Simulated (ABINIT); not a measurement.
Input of an ABINIT 10.8.3 (patched build) run:

Contents of run.abi:

```
# Pseudopotentials
pp_dirpath "./"
pseudos "Ni.GGA_PBE-JTH.xml, Ti.GGA_PBE-JTH.xml"

# Structure
acell 3*1.0 Angstrom
rprim
     2.9880661300     0.0000000000     0.0000000000
     0.0000000000     2.9880661300     0.0000000000
     0.0000000000     0.0000000000     2.9880661300
ntypat 2
znucl 28 22
natom 2
typat 1 2
xred
     0.0000000000     0.0000000000     0.0000000000
     0.5000000000     0.5000000000     0.5000000000

# Plane-wave basis
ecut 41.0
pawecutdg 63.0
pawxcdev 0

# k points
kptopt 1
ngkpt 9 9 9
nshiftk 1
shiftk 0.0 0.0 0.0

# Exchange and correlation
ixc -116133

# Bands and occupations
nband 20
occopt 3
tsmear 0.00183747

# Spin
nsppol 2
spinat
     0.0000000000     0.0000000000     1.0000000000
     0.0000000000     0.0000000000     1.0000000000

# SCF cycle
nstep 100
tolvrs 1.0e-9

# Output
iomode 3
prtwf 0
prteig 0
prtebands 0
enunit 2
prtden 1
prtvha 1
prtvclmb 1
prtpot 1
```

Potentials or basis: JTH PAW PBE v2.0.

The run is started by

```console
$ abinit run.abi > log 2>&1
```

Q: Predict the pressure.

A: -2.6 GPa.

Q: Estimate the net moment.

A: 0.00 μB per cell.

Q: Estimate the band gap on the k mesh.

A: None (metal or under the smearing width).

Caveat: small starting moments can end in a higher magnetic state in this program; the PAW data sets were made with another functional, which shifts forces and pressure a little.

Time and hardware: the PBEsol single point behind this (2 atoms in its input) took 3.2 min on one thread of Intel Xeon Platinum 8375C (Ice Lake). The host was shared with other jobs, which can slow a run.
